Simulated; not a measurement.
A point defect in Ga2O3

Theory: DFT PBE, scalar-relativistic, plane waves, PAW. Run with 420 eV cutoff, 2×2×2 k-mesh, shifted by half a step, Gaussian smearing of 0.01 eV, collinear spin.

Host crystal, relaxed:

```yaml
crystal:
  lattice:
    - [6.22710, -1.54165, 0.00622]
    - [6.22710, 1.54165, 0.00622]
    - [-1.39798, 0.00000, 5.70894]
  atoms:
    - { symbol: Ga, position: [0.34150, 0.34150, 0.68582] }
    - { symbol: Ga, position: [0.65850, 0.65850, 0.31418] }
    - { symbol: Ga, position: [0.91007, 0.91007, 0.20527] }
    - { symbol: Ga, position: [0.08993, 0.08993, 0.79473] }
    - { symbol: O, position: [0.50398, 0.50398, 0.74331] }
    - { symbol: O, position: [0.49602, 0.49602, 0.25669] }
    - { symbol: O, position: [0.82630, 0.82630, 0.43567] }
    - { symbol: O, position: [0.17370, 0.17370, 0.56433] }
    - { symbol: O, position: [0.16351, 0.16351, 0.10920] }
    - { symbol: O, position: [0.83649, 0.83649, 0.89080] }
```

Supercell of 40 atoms, rows in host cell vectors: 1 0 1; -1 2 0; -2 2 1. Atoms relax at the host's cell from a start displaced at random by 0.06 Å near the defect, so other minima may exist. The cell is small, so energies carry finite-size errors of tenths of an eV. The host's Kohn–Sham gap is 2.01 eV. Atoms are taken from and returned to the elements' standard states.

The defect is a foreign atom on a Ga site at (0.341, 0.341, 0.686) of the host cell.

| charge | E_f at the valence band top (eV) | moment (μB) | largest move (Å) | atoms near the site |
| --- | --- | --- | --- | --- |
| 0 | 1.80 | 5.00 | 0.06 | 2 O at 1.96 Å, 1 O at 1.98 Å, 1 O at 2.10 Å, 2 O at 2.18 Å |

Problem. Which element is it? Judge by the nearest distance in charge 0 and covalent radii.
A. Fe
B. Cd
C. Cl
D. H
E. Ru

Solution. A. The nearest neighbour is O at 1.96 Å, and the summed covalent radii with O are 2.10 Å for Cd, 1.68 Å for Cl, 1.98 Å for Fe, 0.97 Å for H, 2.12 Å for Ru, so Fe fits best. Bonds can miss such sums by a tenth of an ångström or more.

Cost: 2 runs of about 39 core-minutes in all, on AMD EPYC (Zen 3) (shared hosts).